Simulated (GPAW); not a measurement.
# As (Pm-3m) in GPAW: further runs, part 2 of 2

GPAW 26.7.0.

### Step 4. Relaxation of cell and atoms, PBEsol, target pressure 5 GPa, at which the enthalpy is minimised

The input, run.py:

```python
from ase import Atoms
from ase.filters import FrechetCellFilter
from ase.io import write
from ase.optimize import BFGS
from ase.units import GPa
from gpaw import GPAW, PW, setup_paths

setup_paths.insert(0, '.')

atoms = Atoms(['As'],
              cell=[[2.7036817444, 0.0, 0.0],
                    [0.0, 2.7036817444, 0.0],
                    [0.0, 0.0, 2.7036817444]],
              scaled_positions=[[0.5, 0.5, 0.5]],
              pbc=True)

calc = GPAW(mode=PW(600),
            xc='PBEsol',
            kpts={'size': (10, 10, 10), 'gamma': True},
            occupations={'name': 'fermi-dirac', 'width': 0.05},
            nbands=9,
            convergence={'density': 1e-05, 'forces': 0.0001},
            maxiter=150,
            txt='gpaw.txt')
atoms.calc = calc
opt = BFGS(FrechetCellFilter(atoms, scalar_pressure=5 * GPa), trajectory='relax.traj', logfile='-')
done = opt.run(fmax=0.02, steps=60)
calc.write('gs.gpw')
write('result.traj', atoms)
print('Converged:', done)
print('Cell:', atoms.cell.cellpar().round(4))
print('Volume:', round(atoms.get_volume(), 4))
print(atoms.get_scaled_positions().round(5))
```

Command:

```sh
gpaw-setup -f PBEsol As
OMP_NUM_THREADS=1 python run.py
```

Run time: 20 s. Hardware: 1 thread of Arm Neoverse V1, shared host; peak memory 0.15 GiB.

Results (log left out):

| Property | Result |
| --- | --- |
| Free energy | -5.0284 eV |
| Relaxed volume | 18.52 Å³/atom |
| Relaxed cell | a = 2.646 Å, b = 2.646 Å, c = 2.646 Å, α = 90.00°, β = 90.00°, γ = 90.00° |
| Space group after relaxing (to 0.05 Å) | Pm-3m (No. 221) |
| Energy change on relaxing (the enthalpy is what falls) | +12.2 meV/atom |
| Ionic steps | 4 |
| Pressure after relaxing | 5.0 GPa |
| Band gap on the k mesh | none (metal or under the smearing width) |

Step by step:
```csv
step,energy change (eV),largest force (eV/Å),pressure (GPa),volume (Å³)
1,0.0000,0.0000,-1.48,19.76
2,0.0003,0.0000,1.67,19.10
3,0.0138,0.0000,5.31,18.46
4,0.0122,0.0000,4.99,18.52
```

Final structure:
```cif
data_structure
_symmetry_space_group_name_H-M 'P 1'
_symmetry_Int_Tables_number 1
_cell_length_a 2.6455
_cell_length_b 2.6455
_cell_length_c 2.6455
_cell_angle_alpha 90.000
_cell_angle_beta 90.000
_cell_angle_gamma 90.000
_cell_volume 18.52
loop_
_atom_site_label
_atom_site_type_symbol
_atom_site_fract_x
_atom_site_fract_y
_atom_site_fract_z
_atom_site_occupancy
As1 As 0.50000 0.50000 0.50000 1
```

Levels at points of the mesh, in eV from the Fermi level:
| k point | band 1 | band 2 | band 3 | band 4 | band 5 |
| --- | --- | --- | --- | --- | --- |
| (0.00, 0.00, 0.00) | -15.56 | 4.46 | 4.46 | 4.46 | 8.69 |
| (0.50, 0.00, 0.00) | -12.11 | -7.46 | 7.01 | 7.01 | 11.64 |
| (0.50, 0.50, 0.00) | -8.48 | -4.56 | -4.56 | 2.16 | 9.41 |
| (0.50, 0.50, 0.50) | -4.39 | -1.89 | -1.89 | -1.89 | 5.85 |

Caveat: the real-space grid changes only in steps as the cell moves.

### Step 5. Relaxation of cell and atoms, PBEsol, target pressure 10 GPa, at which the enthalpy is minimised

Changes to run.py since step 4:

```diff
@@ -25,3 +25,3 @@
 atoms.calc = calc
-opt = BFGS(FrechetCellFilter(atoms, scalar_pressure=5 * GPa), trajectory='relax.traj', logfile='-')
+opt = BFGS(FrechetCellFilter(atoms, scalar_pressure=10 * GPa), trajectory='relax.traj', logfile='-')
 done = opt.run(fmax=0.02, steps=60)
```

Potentials or basis: PAW data sets generated in the run's folder for this functional, pw.

Command:

```sh
gpaw-setup -f PBEsol As
OMP_NUM_THREADS=1 python run.py
```

gpaw.txt:

```text
__  _  _
 | _ |_)|_||  |
 |__||  | ||/\| - 26.7.0

Input parameters:
  mode=PW(ecut=600.0),
  convergence={'density': 1e-05, 'forces': 0.0001},
  kpts=MonkhorstPack(size=(10, 10, 10), gamma=True),
  maxiter=150,
  nbands=9,
  occupations=Occupations(name='fermi-dirac', width=0.05),
  xc=XC(name='PBEsol')

Diagonalizing LCAO Hamiltonian
Converting LCAO to pw mode
   .------.
  /|      |
 * |      |
 | .-As---.
 |/      /
 *------*

Atoms  # Å, Bohr magnetons
|   | symbol |        x |        y |        z |    initial magnetic moments |
|---|--------|----------|----------|----------|-----------------------------|
| 0 |     As | 1.351841 | 1.351841 | 1.351841 | ( 0.0000,  0.0000,  0.0000) |

Unit cell  # Å
[... 696 lines left out ...]
| -0.00000 | -0.00000 | -0.00000 |  # As   0

Interpolating wave functions to new cell

       As

Atoms  # Å, Bohr magnetons
|   | symbol |        x |        y |        z |    initial magnetic moments |
|---|--------|----------|----------|----------|-----------------------------|
| 0 |     As | 1.305536 | 1.305536 | 1.305536 | ( 0.0000,  0.0000,  0.0000) |

Unit cell  # Å
| periodic |         x |        y |         z |  lengths |    angles |
|----------|-----------|----------|-----------|----------|-----------|
|      yes |  2.611071 | 0.000000 | -0.000000 | 2.611071 | 90.000000 |
|      yes | -0.000000 | 2.611071 |  0.000000 | 2.611071 | 90.000000 |
|      yes |  0.000000 | 0.000000 |  2.611071 | 2.611071 | 90.000000 |

Number of symmetries: 48
Symmetry operations  # r_c * U_cc + t_c -> r_c
|    | kind |            matrix            |
|----|------|------------------------------|
|  0 |  E   |  1, 0, 0,  0, 1, 0,  0, 0, 1 |
|  1 |  σ   |  1, 0, 0,  0, 1, 0,  0, 0,-1 |
|  2 |  σ   |  1, 0, 0,  0, 0, 1,  0, 1, 0 |
|  3 |  C4  |  1, 0, 0,  0, 0, 1,  0,-1, 0 |
|  4 |  C4  |  1, 0, 0,  0, 0,-1,  0, 1, 0 |
|  5 |  σ   |  1, 0, 0,  0, 0,-1,  0,-1, 0 |
|  6 |  σ   |  1, 0, 0,  0,-1, 0,  0, 0, 1 |
|  7 |  C2  |  1, 0, 0,  0,-1, 0,  0, 0,-1 |
|  8 |  σ   |  0, 1, 0,  1, 0, 0,  0, 0, 1 |
[... 194 lines left out ...]
Stress tensor  # eV/Ang^3
|         x |         y |         z |
|-----------|-----------|-----------|
| -0.062131 | -0.000000 | -0.000000 |
| -0.000000 | -0.062131 | -0.000000 |
| -0.000000 | -0.000000 | -0.062131 |

Forces  # eV/Ang
|       x |        y |        z |
|---------|----------|----------|
| 0.00000 | -0.00000 | -0.00000 |  # As   0

# Writing to gs.gpw (mode='')
```

It took 21 s on 1 thread of Arm Neoverse V1, shared host; peak memory 0.15 GiB.

Results:

| Quantity | Value |
| --- | --- |
| Free energy | -4.9954 eV |
| Relaxed volume | 17.80 Å³/atom |
| Relaxed cell | a = 2.611 Å, b = 2.611 Å, c = 2.611 Å, α = 90.00°, β = 90.00°, γ = 90.00° |
| Space group after relaxing (to 0.05 Å) | Pm-3m (No. 221) |
| Energy change on relaxing (the enthalpy is what falls) | +45.0 meV/atom |
| Ionic steps | 4 |
| Pressure after relaxing | 10.0 GPa |
| Band gap on the k mesh | none (metal or under the smearing width) |

Step by step:
| step | energy change (eV) | largest force (eV/Å) | pressure (GPa) | volume (Å³) |
| --- | --- | --- | --- | --- |
| 1 | 0.0000 | 0.0000 | -1.48 | 19.76 |
| 2 | 0.0097 | 0.0000 | 4.47 | 18.60 |
| 3 | 0.0525 | 0.0000 | 10.86 | 17.69 |
| 4 | 0.0450 | 0.0000 | 9.95 | 17.80 |

Final structure:
```cif
data_structure
_symmetry_space_group_name_H-M 'P 1'
_symmetry_Int_Tables_number 1
_cell_length_a 2.6111
_cell_length_b 2.6111
_cell_length_c 2.6111
_cell_angle_alpha 90.000
_cell_angle_beta 90.000
_cell_angle_gamma 90.000
_cell_volume 17.80
loop_
_atom_site_label
_atom_site_type_symbol
_atom_site_fract_x
_atom_site_fract_y
_atom_site_fract_z
_atom_site_occupancy
As1 As 0.50000 0.50000 0.50000 1
```

Caveat: the real-space grid changes only in steps as the cell moves.

### Step 6. The runs side by side

```csv
cell,target pressure,gap on the mesh (eV),pressure (GPa)
relaxed,-,none,0.0
relaxed to 2 GPa,2 GPa,none,2.1
relaxed to 5 GPa,5 GPa,none,5.0
relaxed to 10 GPa,10 GPa,none,10.0
```

Alike in all rows: task relaxation of cell and atoms; level PBEsol; potentials or basis PAW data sets generated in the run's folder for this functional, pw; no spin polarisation; k mesh 10 × 10 × 10; cutoff (eV) 600; smearing fermi-dirac 0.05 eV.

Caveats: the real-space grid changes only in steps as the cell moves.

Total energies depend on the potentials used, so only differences within one code and one set of settings carry meaning.
